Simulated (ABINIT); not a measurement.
# BeTe (F-43m) in ABINIT: further runs, part 2 of 2

ABINIT 10.8.3 (patched build). The steps go on from the part before.

## 3. Equation of state, PBE+D3

File run.abi:

```
ndtset 7
getwfk -1
scalecart1 3*0.9795861087
scalecart2 3*0.9864848297
scalecart3 3*0.9932883884
scalecart4 3*1.0000000000
scalecart5 3*1.0066227096
scalecart6 3*1.0131594038
scalecart7 3*1.0196128224

pp_dirpath "./"
pseudos "Te.GGA_PBE-JTH.xml, Be.GGA_PBE-JTH.xml"

acell 3*1.0
rprim
     0.0000000000     5.2345413652     5.2345413652
     5.2345413652     0.0000000000     5.2345413652
     5.2345413652     5.2345413652     0.0000000000
ntypat 2
znucl 52 4
natom 2
typat 1 2
xred
     0.7500000000     0.7500000000     0.7500000000
     0.0000000000     0.0000000000     0.0000000000

ecut 19.0
pawecutdg 38.0
pawxcdev 0

kptopt 1
ngkpt 8 8 8
nshiftk 1
shiftk 0.0 0.0 0.0

ixc 11
vdw_xc 6

nband 9
occopt 3
tsmear 0.00183747

nstep 100
tolvrs 1.0e-9

iomode 3
prtwf 1
prtden 0
prteig 0
prtebands 0
enunit 2
```

Potentials or basis: JTH PAW PBE v2.0.

Launch:

```bash
> abinit run.abi > log 2>&1
```

run.abo:

```text
.Version 10.8.3 of ABINIT
 DATASET    1 : space group F-4 3 m (#216); Bravais cF (face-center cubic)
================================================================================
 Values of the parameters that define the memory need for DATASET  1.
     intxc =       0    ionmov =       0      iscf =      17    lmnmax =       8
     lnmax =       4     mgfft =      30  mpssoang =       2    mqgrid =    3001
     natom =       2  nloc_mem =       2    nspden =       1   nspinor =       1
    nsppol =       1      nsym =      24    n1xccc =       1    ntypat =       2
    occopt =       3   xclevel =       2
       mpw =        1076          nfft =       27000          nkpt =          29
 PAW method is used; the additional fine FFT grid is defined by:
   mgfftf=        45    nfftf =     91125
================================================================================
================================================================================
[... 71 lines left out ...]
 DATASET    7 : space group F-4 3 m (#216); Bravais cF (face-center cubic)
================================================================================
 Values of the parameters that define the memory need for DATASET  7.
     intxc =       0    ionmov =       0      iscf =      17    lmnmax =       8
     lnmax =       4     mgfft =      30  mpssoang =       2    mqgrid =    3001
     natom =       2  nloc_mem =       2    nspden =       1   nspinor =       1
    nsppol =       1      nsym =      24    n1xccc =       1    ntypat =       2
    occopt =       3   xclevel =       2
       mpw =        1219          nfft =       27000          nkpt =          29
 PAW method is used; the additional fine FFT grid is defined by:
   mgfftf=        45    nfftf =     91125
================================================================================
================================================================================

--------------------------------------------------------------------------------
------------- Echo of variables that govern the present computation ------------
--------------------------------------------------------------------------------
 -outvars: echo values of preprocessed input variables --------
            acell      1.0000000000E+00  1.0000000000E+00  1.0000000000E+00 Bohr
              amu      1.27600000E+02  9.01218200E+00
             ecut      1.90000000E+01 Hartree
           enunit           2
           getwfk          -1
              ixc          11
           jdtset        1    2    3    4    5    6    7
         kptrlatt        8    0    0      0    8    0      0    0    8
          kptrlen1     5.80131221E+01
          kptrlen2     5.84216787E+01
          kptrlen3     5.88245996E+01
          kptrlen4     5.92220751E+01
          kptrlen5     5.96142857E+01
          kptrlen6     6.00014023E+01
          kptrlen7     6.03835872E+01
            natom           2
            nband           9
           ndtset           7
            ngfft          30      30      30
          ngfftdg          45      45      45
             nkpt          29
            nstep         100
             nsym          24
           ntypat           2
           occopt           3
        pawecutdg      3.80000000E+01 Hartree
         pawxcdev           0
           prtden           0
        prtebands           0
           prteig           0
            rprim1     0.0000000000E+00  5.1276840068E+00  5.1276840068E+00
                       5.1276840068E+00  0.0000000000E+00  5.1276840068E+00
                       5.1276840068E+00  5.1276840068E+00  0.0000000000E+00
            rprim2     0.0000000000E+00  5.1637956472E+00  5.1637956472E+00
[... 36 lines left out ...]
                       0.0000000000E+00  0.0000000000E+00  0.0000000000E+00
            xcart1     7.6915260101E+00  7.6915260101E+00  7.6915260101E+00
                       0.0000000000E+00  0.0000000000E+00  0.0000000000E+00
            xcart2     7.7456934708E+00  7.7456934708E+00  7.7456934708E+00
                       0.0000000000E+00  0.0000000000E+00  0.0000000000E+00
            xcart3     7.7991137350E+00  7.7991137350E+00  7.7991137350E+00
                       0.0000000000E+00  0.0000000000E+00  0.0000000000E+00
            xcart4     7.8518120478E+00  7.8518120478E+00  7.8518120478E+00
                       0.0000000000E+00  0.0000000000E+00  0.0000000000E+00
            xcart5     7.9038123188E+00  7.9038123188E+00  7.9038123188E+00
                       0.0000000000E+00  0.0000000000E+00  0.0000000000E+00
            xcart6     7.9551372131E+00  7.9551372131E+00  7.9551372131E+00
                       0.0000000000E+00  0.0000000000E+00  0.0000000000E+00
            xcart7     8.0058082430E+00  8.0058082430E+00  8.0058082430E+00
                       0.0000000000E+00  0.0000000000E+00  0.0000000000E+00
             xred      7.5000000000E-01  7.5000000000E-01  7.5000000000E-01
                       0.0000000000E+00  0.0000000000E+00  0.0000000000E+00
            znucl       52.00000    4.00000

================================================================================

 chkinp: Checking input parameters for consistency, jdtset=   1.

 chkinp: Checking input parameters for consistency, jdtset=   2.
[... 40 lines left out ...]
 getcut: wavevector=  0.0000  0.0000  0.0000  ngfft=  45  45  45
         ecut(hartree)=     38.000   => boxcut(ratio)=   2.18655

--- Pseudopotential description ------------------------------------------------
- pspini: atom type   1  psp file is ./Te.GGA_PBE-JTH.xml
 Pseudopotential format is: paw10
 basis_size (lnmax)=  4 (lmn_size=  8), orbitals=   0   0   1   1
 Spheres core radius: rc_sph= 2.31107438
 Shapefunction is SIN type: shapef(r)=[sin(pi*r/rshp)/(pi*r/rshp)]**2
 Radius for shape functions =  2.10488624
 Compensation charge density is not taken into account in XC energy/potential

- pspini: atom type   2  psp file is ./Be.GGA_PBE-JTH.xml
 Pseudopotential format is: paw10
 basis_size (lnmax)=  4 (lmn_size=  8), orbitals=   0   0   1   1
 Spheres core radius: rc_sph= 1.60727588
 Shapefunction is SIN type: shapef(r)=[sin(pi*r/rshp)/(pi*r/rshp)]**2
 Radius for shape functions =  1.40108027
 Compensation charge density is not taken into account in XC energy/potential

   1.14173192E+03                                ecore*ucvol(ha*bohr**3)
--------------------------------------------------------------------------------

================================================================================

--- !BeginCycle
iteration_state: {dtset: 1, }
solver: {iscf: 17, nstep: 100, nline: 4, wfoptalg: 10, }
tolerances: {tolvrs: 1.00E-09, }
...
[... 1290 lines left out ...]
-Cartesian components of stress tensor (GPa)         [Pressure= -6.9823E-01 GPa]
- sigma(1 1)=  6.98233931E-01  sigma(3 2)=  0.00000000E+00
- sigma(2 2)=  6.98233931E-01  sigma(3 1)=  0.00000000E+00
- sigma(3 3)=  6.98233931E-01  sigma(2 1)=  0.00000000E+00

== END DATASET(S) ==============================================================
================================================================================

 -outvars: echo values of variables after computation  --------
            acell      1.0000000000E+00  1.0000000000E+00  1.0000000000E+00 Bohr
           etotal1    -2.3129012464E+01
           etotal2    -2.3130366292E+01
           etotal3    -2.3131394172E+01
           etotal4    -2.3132125546E+01
           etotal5    -2.3132580257E+01
           etotal6    -2.3132783932E+01
           etotal7    -2.3132763972E+01
            fcart1     1.3127979511E-29  1.3127979511E-29 -3.9383938533E-29
                      -1.3127979511E-29 -1.3127979511E-29  3.9383938533E-29
            fcart2     5.7033254490E-30  2.5041297133E-46 -5.7033254490E-30
                      -5.7033254490E-30 -2.5041297133E-46  5.7033254490E-30
            fcart3    -0.0000000000E+00 -0.0000000000E+00 -0.0000000000E+00
                      -0.0000000000E+00 -0.0000000000E+00 -0.0000000000E+00
            fcart4    -3.2149965910E-30 -3.2149965910E-30  9.6449897731E-30
                       3.2149965910E-30  3.2149965910E-30 -9.6449897731E-30
            fcart5    -0.0000000000E+00 -0.0000000000E+00 -0.0000000000E+00
                      -0.0000000000E+00 -0.0000000000E+00 -0.0000000000E+00
[... 38 lines left out ...]
                       0.0000000000E+00  0.0000000000E+00  0.0000000000E+00
           xangst1     4.0701802789E+00  4.0701802789E+00  4.0701802789E+00
                       0.0000000000E+00  0.0000000000E+00  0.0000000000E+00
           xangst2     4.0988444646E+00  4.0988444646E+00  4.0988444646E+00
                       0.0000000000E+00  0.0000000000E+00  0.0000000000E+00
           xangst3     4.1271132510E+00  4.1271132510E+00  4.1271132510E+00
                       0.0000000000E+00  0.0000000000E+00  0.0000000000E+00
           xangst4     4.1549999972E+00  4.1549999972E+00  4.1549999972E+00
                       0.0000000000E+00  0.0000000000E+00  0.0000000000E+00
           xangst5     4.1825173555E+00  4.1825173555E+00  4.1825173555E+00
                       0.0000000000E+00  0.0000000000E+00  0.0000000000E+00
           xangst6     4.2096773199E+00  4.2096773199E+00  4.2096773199E+00
                       0.0000000000E+00  0.0000000000E+00  0.0000000000E+00
           xangst7     4.2364912742E+00  4.2364912742E+00  4.2364912742E+00
                       0.0000000000E+00  0.0000000000E+00  0.0000000000E+00
             xred      7.5000000000E-01  7.5000000000E-01  7.5000000000E-01
                       0.0000000000E+00  0.0000000000E+00  0.0000000000E+00
 Calculation completed.
```

What came out:

| Property | Result |
| --- | --- |
| Equilibrium volume | 22.27 Å³/atom |
| Bulk modulus | 59 GPa |
| Pressure derivative of the bulk modulus | 3.6 |

Energy against volume, from the lowest point:
```csv
volume (Å³/atom),energy (meV/atom)
19.979,51.31
20.404,32.89
20.829,18.91
21.254,8.96
21.679,2.77
22.104,0.00
22.529,0.27
```

Caveat: pressures at fixed basis lie under the slope of the energies. Spin-orbit coupling is left out, which matters for the levels of Te.

## 4. Equation of state, PBE+D3(BJ)

run.abi: that of step 3 with these lines changed.

```diff
@@ -36,3 +36,3 @@
 ixc 11
-vdw_xc 6
+vdw_xc 7
```

Launch:

```bash
> abinit run.abi > log 2>&1
```

The run converged. Its results:

```
Equilibrium volume                      : 21.78 Å³/atom
Bulk modulus                            : 63 GPa
Pressure derivative of the bulk modulus : 3.8 (rough: it moves with the points fitted)
```

Energy against volume, from the lowest point:
```tsv
volume (Å³/atom)	energy (meV/atom)
19.979	33.55
20.404	18.93
20.829	8.72
21.254	2.50
21.679	0.00
22.104	0.85
22.529	4.68
```

Caveat: pressures at fixed basis lie under the slope of the energies.

## 5. Equation of state, PBE+D2

run.abi: that of step 4 with these lines changed.

```diff
@@ -36,3 +36,3 @@
 ixc 11
-vdw_xc 7
+vdw_xc 5
```

Launch:

```bash
> abinit run.abi > log 2>&1
```

The run converged. Its results:

* Equilibrium volume: 22.20 Å³/atom
* Bulk modulus: 68 GPa
* Pressure derivative of the bulk modulus: 3.6 (rough: it moves with the points fitted)

Energy against volume, from the lowest point:
| volume (Å³/atom) | energy (meV/atom) |
| --- | --- |
| 19.979 | 55.41 |
| 20.404 | 35.05 |
| 20.829 | 19.72 |
| 21.254 | 8.99 |
| 21.679 | 2.55 |
| 22.104 | 0.00 |
| 22.529 | 0.91 |

Caveat: pressures at fixed basis lie under the slope of the energies.

## 6. The runs side by side

```csv
level,V0 of scaled cells (Å³/atom),B0 (GPa)
PBE,-,-
PBE+D3,22.27,59
PBE+D3(BJ),21.78,63
PBE+D2,22.20,68
```

Alike in all rows: task equation of state; potentials or basis JTH PAW PBE v2.0; no spin polarisation; cell as given; k mesh 8 × 8 × 8; cutoff (eV) 517; smearing fermi-dirac 0.05 eV.

Caveats: pressures at fixed basis lie under the slope of the energies; the minimum lies near or beyond the end of the volumes run (some runs).

Absolute energies hang on the potentials; compare differences alone.
